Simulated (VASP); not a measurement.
The system is MgTe.

```
Te Mg
1.0
     4.52000    0.00000    0.00000
    -2.26000    3.91443    0.00000
     0.00000    0.00000    7.33000
Te Mg
2 2
Direct
  0.66667 0.33333 0.88500
  0.33333 0.66667 0.38500
  0.66667 0.33333 0.50000
  0.33333 0.66667 0.00000
```

```yaml
Program: VASP 6.6.1
Task: relaxation of cell and atoms
Functional: BLYP
Potentials_or_basis: VASP PAW PBE potentials, release 64 (Te, Mg)
Cutoff: 600 eV
k_mesh: 7 × 7 × 4
Occupations: fermi-dirac, width 0.05 eV
Spin: no spin polarisation
```

At the start: pressure 3.9 GPa; volume 32.42 Å³/atom.

Where does the relaxation end?

Over 9 steps the energy falls by 41.5 meV/atom and the volume is 35.84 Å³/atom (+10.6 %); space group P6_3mc (No. 186, to 0.05 Å).

The path:
```tsv
step	energy change (eV)	largest force (eV/Å)	pressure (GPa)	volume (Å³)
1	0.0000	0.2461	3.88	129.69
2	-0.1587	0.0753	-0.35	145.00
3	-0.1603	0.0877	-0.02	143.39
4	-0.1620	0.0717	-0.01	143.37
5	-0.1653	0.0217	0.01	143.29
6	-0.1629	0.0895	0.05	143.11
7	-0.1659	0.0107	0.02	143.24
8	-0.1660	0.0057	-0.02	143.45
9	-0.1660	0.0006	-0.01	143.38
```

Final structure:
```
Te Mg
1.0
     4.66326    0.00000    0.00000
    -2.33163    4.03850    0.00000
     0.00000    0.00000    7.61334
Te Mg
2 2
Direct
  0.66667 0.33333 0.88034
  0.33333 0.66667 0.38034
  0.66667 0.33333 0.50466
  0.33333 0.66667 0.00466
```

Caveat: the PAW data sets were made with another functional, which shifts forces and pressure a little; the volume moved by +11 % from the deposited cell, more than functionals usually miss.

Time and hardware: the BLYP cell relaxation behind this (4 atoms in its input) needed 7.2 min of wall time on one MPI rank of Intel Xeon Platinum 8488C (Sapphire Rapids). Launch command: `mpirun -np 1 vasp_std > vasp.out`. The host was shared with other jobs, which can slow a run.
